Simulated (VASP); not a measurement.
WO3:

```
W O
1.0
     3.80620    0.00000    0.00000
     0.00000    3.80620    0.00000
     0.00000    0.00000    3.80620
W O
1 3
Cartesian
  0.0000 0.0000 0.0000
  1.9031 0.0000 0.0000
  0.0000 1.9031 0.0000
  0.0000 0.0000 1.9031
```

The cell comes from a database or a generator and needn't be the stable form of this composition.

Base run:

| Quantity | Value |
| --- | --- |
| Program | VASP 6.6.1 |
| Functional | PBEsol |
| Potentials or basis | VASP PAW PBE potentials, release 64 (W_sv, O) |
| Cutoff | 520 eV |
| k mesh | 8 × 8 × 8 |
| Occupations | gaussian, width 0.02 eV |
| Spin | no spin polarisation |

Its results: band gap on the k mesh 0.55 eV, indirect (least direct gap 1.62 eV); pressure 0.4 GPa.

The run is repeated on the same cell with these changes: functional from PBEsol to LDA; potentials or basis from VASP PAW PBE potentials, release 64 (W_sv, O) to VASP PAW LDA potentials, release 64 (W_sv, O). What comes out?

Band gap on the k mesh 0.49 eV, indirect (least direct gap 1.58 eV); pressure -3.3 GPa.

Caveats: spin-orbit coupling is left out, which moves the levels of the heavy elements; the PAW data sets were made with another functional, which shifts forces and pressure a little (some runs).

Wall times with 4 atoms in the input: LDA band structure, 32 s; PBEsol band structure, 39 s. They ran on one MPI rank of Intel Xeon Platinum 8488C (Sapphire Rapids). Launch command: `mpirun -np 1 vasp_std > vasp.out`. This isn't a like-for-like benchmark. The hosts were shared with other jobs.
